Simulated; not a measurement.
# LaSb (P4/mmm): reference runs

Aim: a first look at LaSb with PBE, on the cell as given and on a disturbed one, then over a range of volumes.

All numbers are computed with an electronic-structure code; they aren't measurements. Logs are shortened: lines on timing, memory, paths and dates and some standing lists are left out, and cuts for length are marked.

## 1. The structure

The structure is tetragonal, space group P4/mmm (No. 123). The conventional cell has a = 4.170 Å, b = 4.170 Å, c = 3.504 Å, α = 90.00°, β = 90.00°, γ = 90.00°. La (site symmetry 4/mmm) has 8 Sb at 3.43 Å and 2 La at 3.50 Å as nearest neighbours. Sb (site symmetry 4/mmm) is surrounded by 8 La at 3.43 Å and 2 Sb at 3.50 Å.

The cell comes from a database or a generator and needn't be the stable form of this composition.

## 2. Single point, PBE

input.yaml reads:

```yaml
crystal:
  lattice:
    - [4.170496, 0.0, 0.0]
    - [0.0, 4.170496, 0.0]
    - [0.0, 0.0, 3.503707]
  atoms:
    - { symbol: La, position: [0.0, 0.0, 0.0] }
    - { symbol: Sb, position: [0.5, 0.5, 0.5] }
hamiltonian:
  xc: pbe
  pseudopotentials: { kind: paw }
kpoints:
  mp_grid: { grid: [7, 7, 8] }
scf:
  occupations: { method: fermi_dirac, width: 0.05 }
output:
  forces: true
  stress: true
  eigenvalues: true
  write_density: true
  write_potential: true
  elf: true
  volumetric_format: npy
```

Potentials or basis: built-in PAW.

Started as:

```sh
> dft run input.yaml --threads 2 --pin off --max-ram 5120MiB --backend cpu --events-out ev --progress --plain --runs-dir out
```

Standard output:

```text
Warning: RAYON_NUM_THREADS=2 ignored (pool sized by the plan → 2); use --threads N
Engine: dft, aarch64-unknown-linux-gnu
Pseudopotentials: kind: paw
Pseudopotential: La, paw, valence charge 11, recommended cutoff 420 eV (normal), La.paw
Pseudopotential: Sb, paw, valence charge 15, recommended cutoff 420 eV (normal), Sb.paw
Functional definition: PBE
  parameter kappa = 0.804
  parameter beta = 0.06672455060314922
  exchange = pbe_x(kappa = kappa, mu = beta*pi^2/3)
  correlation = pbe_c(beta = beta)
Crystal: 2 atoms, lattice volume = 60.940 Å³
Basis set: ecut = 420 eV, 1179 PW (Γ), exchange–correlation on 60×60×48 points (8 copies of the dense FFT grid, shifted against one another)
Bands: 17, of which v1, the nominal top of the filled ones, is band 13 counted from 1 (12 counted from 0)
Symmetry: 16 space group operations
Space group: P4/mmm (ITA 123), of the structure as read, at distance tolerance 3.9e-5 Å
k-points: 50 of 392
Non-local potential: La, projectors of the file, l = 0: 3, l = 1: 2, l = 2: 2, l = 3: 3
Non-local potential: Sb, projectors of the file, l = 0: 2, l = 1: 2, l = 2: 2, l = 3: 2
PAW form: soft (Blöchl's): semilocal exchange-correlation on the pseudo side does not see the compensation charge
PAW one-centre angular grid: La, 590 points (default); XC on 64 Gauss nodes
PAW one-centre angular grid: Sb, 590 points (default); XC on 64 Gauss nodes
Initial density: superposition of atomic densities (neutral atoms: chi_scale 0, normalization atom), corrected by the library's trained network
Initial wavefunctions: pseudopotential atomic-orbital guess
Functional: x = pbe(κ = 0.804, μ = 0.2195149727645171), c = pbe(β = 0.06672455060314922)
SCF iter   1: F=—  HF=-12736.664155 eV  |F-HF|=—  |Δ(HF+E_count)|=         —  Δρ=3.97e-3  dr2=1.40e-2  ethr=1.77e-3  ⟨swp⟩=4.9  Hψ=3836  notcnv=0
preconditioner: auto → Kerker (q_TF=auto, 2.367 Å⁻¹)  [metal: Δε(μ)=0.011 eV  Ē_g=10.607 eV  σ=0.050 eV  W_gap=0.05  n_scr=18 (ndim 8)  ℏωp=17.8 eV  f_vac=0.000  D(μ)=1.25/eV (n_scr^D=6)]
SCF iter   2: F=—  HF=-12736.662823 eV  |F-HF|=—  |Δ(HF+E_count)|=   1.33e-3  Δρ=2.38e-3  dr2=4.41e-3  ethr=5.37e-5  ⟨swp⟩=2.6  Hψ=1876  notcnv=0
SCF iter   3: F=—  HF=-12736.663196 eV  |F-HF|=—  |Δ(HF+E_count)|=   3.73e-4  Δρ=7.10e-4  dr2=3.90e-4  ethr=1.70e-5  ⟨swp⟩=2.7  Hψ=1570  notcnv=0
SCF iter   4: F=—  HF=-12736.663165 eV  |F-HF|=—  |Δ(HF+E_count)|=   3.11e-5  Δρ=2.96e-4  dr2=5.39e-5  ethr=1.50e-6  ⟨swp⟩=2.5  Hψ=1324  notcnv=0
SCF iter   5: F=—  HF=-12736.663197 eV  |F-HF|=—  |Δ(HF+E_count)|=   3.13e-5  Δρ=9.14e-5  dr2=5.05e-6  ethr=2.07e-7  ⟨swp⟩=2.0  Hψ=1461  notcnv=0
SCF iter   6: F=—  HF=-12736.663195 eV  |F-HF|=—  |Δ(HF+E_count)|=   1.30e-6  Δρ=1.78e-5  dr2=2.34e-7  ethr=1.94e-8  ⟨swp⟩=2.0  Hψ=1445  notcnv=0
SCF iter   7: F=-12736.663195 eV  HF=-12736.663195 eV  |F-HF|=7.54e-9  |Δ(HF+E_count)|=   5.37e-8  Δρ=5.47e-6  dr2=9.46e-9  ethr=3.85e-10  ⟨swp⟩=10.0  Hψ=6572  notcnv=0
SCF 1 converged in 7 iterations: F = -12736.663195 eV  dr2 = 9.46e-9
SCF converged after 7 iterations
Free energy (F): -12736.663195 eV
Harris-Foulkes:  -12736.663195 eV  (|F-HF|=7.54e-9)
Internal energy: -12736.652161 eV  (E = F + TS)
E sigma→0 (E₀):  -12736.657678 eV
Entropy (-TS):   -0.011035 eV (-5.517 meV/atom)
Fermi energy:    11.970322 eV
--- Per-component energies (eV) ---
  E_band       = -170.384592
  E_kinetic    = 400.252852
  E_local      = -1870.205912  (includes V_loc(G=0)·N_el)
  E_nonlocal   = 458.930132
  E_hartree    = 823.034690
  E_xc         = -278.343709
  E_vxc        = -244.701227  (∫ρ·V_xc dr)
  E_paw        = -9993.419743  (= ΣΔE_a)
  E_vpaw       = -560.733364  (= ΣTr[D̂ρ^β])
  E_aug_tail   = -0.000002  (compensation charges beyond the density's cutoff)
  E_ewald      = -2276.900470
  E_smearing   = -0.011035  (= −TS)
  E_closure    = -0.000000  (closes the sum)
  Σ components = -12736.663195   (vs F -12736.663195, Δ=0.00e0)
--- Forces (eV/Å), atoms counted from 1 ---
  atom   1  La    -0.00000000     0.00000000     0.00000000
  atom   2  Sb     0.00000000     0.00000000     0.00000000
  max |Σ_I F_I| component: 1.26e-29 eV/Å
--- Stress (GPa, compression-positive) ---
        0.050656       0.000000       0.000000
        0.000000       0.050656       0.000000
        0.000000       0.000000      -0.360967
  P = ⅓ Tr σ = -0.0866 GPa (-0.866 kbar)
--- Band table (eV; the first three rows and the last of 50) ---
  k-point 0: bands = ["-21.0638", "-16.5824", "-16.5397", "-16.5397", "-16.4695", "-16.4595", "-4.6965", "-4.6965", "-4.1311", "1.7633", "10.9399", "11.0676", "11.3654", "11.3654", "13.1865", "13.5129", "13.5129"]
  k-point 1: bands = ["-21.0438", "-16.5753", "-16.5419", "-16.5419", "-16.4693", "-16.4593", "-4.6709", "-4.6709", "-4.3567", "1.9797", "11.0697", "11.1580", "11.2937", "11.2937", "12.6125", "13.5056", "13.5056"]
  k-point 2: bands = ["-20.9949", "-16.5582", "-16.5473", "-16.5473", "-16.4687", "-16.4587", "-4.8548", "-4.6083", "-4.6083", "2.5548", "9.7826", "11.0417", "11.0417", "11.4375", "13.0920", "13.5208", "13.5208"]
  k-point 49: bands = ["-20.8898", "-16.5574", "-16.5569", "-16.5300", "-16.4730", "-16.4481", "-5.3144", "-4.7604", "-4.7552", "4.1548", "7.8916", "8.3393", "8.5734", "13.5647", "13.6107", "13.6303", "13.7763"]
```

It took 2.6 s on 2 threads of Arm Neoverse V1, shared host; peak memory 0.37 GiB.

What came out:

* Free energy: -12736.6632 eV
* Pressure: -0.1 GPa
* Band gap on the k mesh: none (metal or under the smearing width)

## 3. Single point, PBE (atoms moved at random, drawn with an rms of 0.05 Å)

input.yaml reads:

```yaml
crystal:
  lattice:
    - [4.170496, 0.0, 0.0]
    - [0.0, 4.170496, 0.0]
    - [0.0, 0.0, 3.503707]
  atoms:
    - { symbol: La, position: [-0.004381, -0.009079, -0.00156] }
    - { symbol: Sb, position: [0.510195, 0.501221, 0.501444] }
hamiltonian:
  xc: pbe
  pseudopotentials: { kind: paw }
kpoints:
  mp_grid: { grid: [7, 7, 8] }
scf:
  occupations: { method: fermi_dirac, width: 0.05 }
output:
  forces: true
  stress: true
  eigenvalues: true
```

Potentials or basis: built-in PAW.

Started as:

```sh
> dft run input.yaml --threads 2 --pin off --max-ram 5120MiB --backend cpu --events-out ev --progress --plain --runs-dir out
```

Standard output:

```text
Warning: RAYON_NUM_THREADS=2 ignored (pool sized by the plan → 2); use --threads N
[... 9 set-up lines as earlier in the session ...]
Crystal: 2 atoms, lattice volume = 60.940 Å³
Basis set: ecut = 420 eV, 1179 PW (Γ), exchange–correlation on 60×60×48 points (8 copies of the dense FFT grid, shifted against one another)
Bands: 17, of which v1, the nominal top of the filled ones, is band 13 counted from 1 (12 counted from 0)
Symmetry: 1 space group operations
[... 34 lines left out ...]
  E_vxc        = -244.727650  (∫ρ·V_xc dr)
  E_paw        = -9993.421305  (= ΣΔE_a)
  E_vpaw       = -560.734029  (= ΣTr[D̂ρ^β])
  E_aug_tail   = -0.000002  (compensation charges beyond the density's cutoff)
  E_ewald      = -2276.345080
  E_smearing   = -0.010915  (= −TS)
  E_closure    = 0.000000  (closes the sum)
  Σ components = -12736.654323   (vs F -12736.654323, Δ=0.00e0)
--- Forces (eV/Å), atoms counted from 1 ---
  atom   1  La     0.19409870     0.13806759     0.00681333
  atom   2  Sb    -0.19409999    -0.13806890    -0.00681322
  max |Σ_I F_I| component: 1.31e-6 eV/Å
--- Stress (GPa, compression-positive) ---
        0.134486       0.128747       0.007777
        0.128747       0.156678       0.005493
        0.007777       0.005494      -0.244503
  P = ⅓ Tr σ = 0.0156 GPa (0.156 kbar)
--- Band table (eV; the first three rows and the last of 197) ---
  k-point 0: bands = ["-21.0628", "-16.5813", "-16.5389", "-16.5389", "-16.4691", "-16.4591", "-4.6981", "-4.6957", "-4.1304", "1.7652", "10.8587", "11.0481", "11.3802", "11.4509", "13.1846", "13.5141", "13.5146"]
  k-point 1: bands = ["-21.0428", "-16.5742", "-16.5412", "-16.5411", "-16.4689", "-16.4589", "-4.6725", "-4.6701", "-4.3563", "1.9817", "10.9635", "11.1256", "11.3203", "11.4040", "12.6102", "13.5070", "13.5075"]
  k-point 2: bands = ["-20.9939", "-16.5571", "-16.5466", "-16.5465", "-16.4683", "-16.4583", "-4.8552", "-4.6092", "-4.6076", "2.5566", "9.7794", "11.0021", "11.0401", "11.4781", "13.0916", "13.5224", "13.5229"]
  k-point 196: bands = ["-21.0198", "-16.5723", "-16.5425", "-16.5412", "-16.4710", "-16.4528", "-5.0544", "-4.6908", "-4.3045", "2.9093", "8.1937", "9.9639", "11.8998", "12.1247", "13.3537", "13.4880", "13.5843"]
```

Run time: 12 s. Hardware: 2 threads of Arm Neoverse V1, shared host; peak memory 0.51 GiB.

Results:

```
Free energy            : -12736.6543 eV
Pressure               : 0.0 GPa
Largest force          : 0.238 eV/Å
Band gap on the k mesh : none (metal or under the smearing width)
```

Forces on the atoms (eV/Å):
```
La   0.194  0.138  0.007
Sb  -0.194 -0.138 -0.007
```

Spin-orbit coupling is left out, which matters for the levels of La, Sb.

## 4. Single point, PBE, 28.64 Å³/atom (volume scaled by 0.94)

input.yaml reads:

```yaml
crystal:
  lattice:
    - [4.0853599481, 0.0, 0.0]
    - [0.0, 4.0853599481, 0.0]
    - [0.0, 0.0, 3.4321827062]
  atoms:
    - { symbol: La, position: [0.0, 0.0, 0.0] }
    - { symbol: Sb, position: [0.5, 0.5, 0.5] }
hamiltonian:
  xc: pbe
  pseudopotentials: { kind: paw }
kpoints:
  mp_grid: { grid: [7, 7, 8] }
scf:
  occupations: { method: fermi_dirac, width: 0.05 }
output:
  forces: true
  stress: true
  eigenvalues: true
```

Started as:

```sh
> dft run input.yaml --threads 2 --pin off --max-ram 5120MiB --backend cpu --events-out ev --progress --plain --runs-dir out
```

Run time: 1.9 s. Hardware: 2 threads of Arm Neoverse V1, shared host; peak memory 0.36 GiB.

Results (log left out):

```yaml
Free_energy: -12736.6226 eV
Pressure: 3.9 GPa
Band_gap_on_the_k_mesh: none (metal or under the smearing width)
```

## 5. Single point, PBE, 29.25 Å³/atom (volume scaled by 0.96)

Edit input.yaml of step 4 so:

```diff
@@ -2,5 +2,5 @@
   lattice:
-    - [4.0853599481, 0.0, 0.0]
-    - [0.0, 4.0853599481, 0.0]
-    - [0.0, 0.0, 3.4321827062]
+    - [4.1141310365, 0.0, 0.0]
+    - [0.0, 4.1141310365, 0.0]
+    - [0.0, 0.0, 3.4563538033]
   atoms:
@@ -19 +19,5 @@
   eigenvalues: true
+  write_density: true
+  write_potential: true
+  elf: true
+  volumetric_format: npy
```

Started as:

```sh
> dft run input.yaml --threads 2 --pin off --max-ram 5120MiB --backend cpu --events-out ev --progress --plain --runs-dir out
```

It took 2.6 s on 2 threads of Arm Neoverse V1, shared host; peak memory 0.37 GiB.

Results (log left out):

```
Free energy            : -12736.6463 eV
Pressure               : 2.4 GPa
Band gap on the k mesh : none (metal or under the smearing width)
```

## 6. Single point, PBE, 29.86 Å³/atom (volume scaled by 0.98)

Edit input.yaml of step 5 so:

```diff
@@ -2,5 +2,5 @@
   lattice:
-    - [4.1141310365, 0.0, 0.0]
-    - [0.0, 4.1141310365, 0.0]
-    - [0.0, 0.0, 3.4563538033]
+    - [4.1425052506, 0.0, 0.0]
+    - [0.0, 4.1425052506, 0.0]
+    - [0.0, 0.0, 3.4801914794]
   atoms:
```

Potentials or basis: built-in PAW.

Started as:

```sh
> dft run input.yaml --threads 2 --pin off --max-ram 5120MiB --backend cpu --events-out ev --progress --plain --runs-dir out
```

It took 2.5 s on 2 threads of Arm Neoverse V1, shared host; peak memory 0.37 GiB.

Results (log left out):

```yaml
Free_energy: -12736.6595 eV
Pressure: 1.1 GPa
Band_gap_on_the_k_mesh: none (metal or under the smearing width)
```

## 7. Single point, PBE, 30.47 Å³/atom

Edit input.yaml of step 6 so:

```diff
@@ -2,5 +2,5 @@
   lattice:
-    - [4.1425052506, 0.0, 0.0]
-    - [0.0, 4.1425052506, 0.0]
-    - [0.0, 0.0, 3.4801914794]
+    - [4.170496, 0.0, 0.0]
+    - [0.0, 4.170496, 0.0]
+    - [0.0, 0.0, 3.503707]
   atoms:
```

Started as:

```sh
> dft run input.yaml --threads 2 --pin off --max-ram 5120MiB --backend cpu --events-out ev --progress --plain --runs-dir out
```

It took 2.6 s on 2 threads of Arm Neoverse V1, shared host; peak memory 0.37 GiB.

The run converged. Its results:

| Property | Result |
| --- | --- |
| Free energy | -12736.6632 eV |
| Pressure | -0.1 GPa |
| Band gap on the k mesh | none (metal or under the smearing width) |

## 8. Single point, PBE, 31.08 Å³/atom (volume scaled by 1.02)

Edit input.yaml of step 7 so:

```diff
@@ -2,5 +2,5 @@
   lattice:
-    - [4.170496, 0.0, 0.0]
-    - [0.0, 4.170496, 0.0]
-    - [0.0, 0.0, 3.503707]
+    - [4.1981159837, 0.0, 0.0]
+    - [0.0, 4.1981159837, 0.0]
+    - [0.0, 0.0, 3.5269110338]
   atoms:
@@ -19,5 +19 @@
   eigenvalues: true
-  write_density: true
-  write_potential: true
-  elf: true
-  volumetric_format: npy
```

Started as:

```sh
> dft run input.yaml --threads 2 --pin off --max-ram 5120MiB --backend cpu --events-out ev --progress --plain --runs-dir out
```

Run time: 1.9 s. Hardware: 2 threads of Arm Neoverse V1, shared host; peak memory 0.37 GiB.

It converged, with:

```yaml
Free_energy: -12736.6584 eV
Pressure: -1.1 GPa
Band_gap_on_the_k_mesh: none (metal or under the smearing width)
```

## 9. Single point, PBE, 31.69 Å³/atom (volume scaled by 1.04)

Edit input.yaml of step 8 so:

```diff
@@ -2,5 +2,5 @@
   lattice:
-    - [4.1981159837, 0.0, 0.0]
-    - [0.0, 4.1981159837, 0.0]
-    - [0.0, 0.0, 3.5269110338]
+    - [4.225377241, 0.0, 0.0]
+    - [0.0, 4.225377241, 0.0]
+    - [0.0, 0.0, 3.5498136953]
   atoms:
@@ -19 +19,5 @@
   eigenvalues: true
+  write_density: true
+  write_potential: true
+  elf: true
+  volumetric_format: npy
```

Potentials or basis: built-in PAW.

Started as:

```sh
> dft run input.yaml --threads 2 --pin off --max-ram 5120MiB --backend cpu --events-out ev --progress --plain --runs-dir out
```

Wall time 2.6 s (2 threads of Arm Neoverse V1, shared host); peak memory 0.37 GiB.

The run converged. Its results:

| Quantity | Value |
| --- | --- |
| Free energy | -12736.6460 eV |
| Pressure | -2.1 GPa |
| Band gap on the k mesh | none (metal or under the smearing width) |

## 10. Single point, PBE, 32.30 Å³/atom (volume scaled by 1.06)

input.yaml reads:

```yaml
crystal:
  lattice:
    - [4.2522911975, 0.0, 0.0]
    - [0.0, 4.2522911975, 0.0]
    - [0.0, 0.0, 3.5724245832]
  atoms:
    - { symbol: La, position: [0.0, 0.0, 0.0] }
    - { symbol: Sb, position: [0.5, 0.5, 0.5] }
hamiltonian:
  xc: pbe
  pseudopotentials: { kind: paw }
kpoints:
  mp_grid: { grid: [7, 7, 8] }
scf:
  occupations: { method: fermi_dirac, width: 0.05 }
output:
  forces: true
  stress: true
  eigenvalues: true
```

Started as:

```sh
> dft run input.yaml --threads 2 --pin off --max-ram 5120MiB --backend cpu --events-out ev --progress --plain --runs-dir out
```

It took 2 s on 2 threads of Arm Neoverse V1, shared host; peak memory 0.37 GiB.

The run converged. Its results:

- Free energy: -12736.6266 eV
- Pressure: -3.0 GPa
- Band gap on the k mesh: none (metal or under the smearing width)

## 11. Equation of state, PBE

This step only gathers the single runs of the series.

Results:

```
Equilibrium volume                        : 30.42 Å³/atom
Bulk modulus at fixed shape and positions : 56 GPa
Pressure derivative of the bulk modulus   : 4.2
```

Energy against volume, from the lowest point:
```csv
volume (Å³/atom),energy (meV/atom)
28.642,20.31
29.251,8.47
29.861,1.87
30.470,0.00
31.079,2.38
31.689,8.61
32.298,18.30
```

Caveat: the cell was scaled at fixed shape and fractional positions, which overstates the stiffness of a crystal with free parameters, most of all of layers and chains.

## 12. Summary

```tsv
task	cell	gap on the mesh (eV)	pressure (GPa)
single point	as given	none	-0.1
single point	atoms moved at random, drawn with an rms of 0.05 Å	none	0.0
equation of state	as given	-	-
```

Alike in all rows: level PBE; potentials or basis built-in PAW; no spin polarisation; k mesh 7 × 7 × 8; cutoff (eV) 420; smearing fermi-dirac 0.05 eV.

Caveats: the cell was scaled at fixed shape and fractional positions, which overstates the stiffness of a crystal with free parameters, most of all of layers and chains (some runs).

Absolute energies hang on the potentials; compare differences alone.
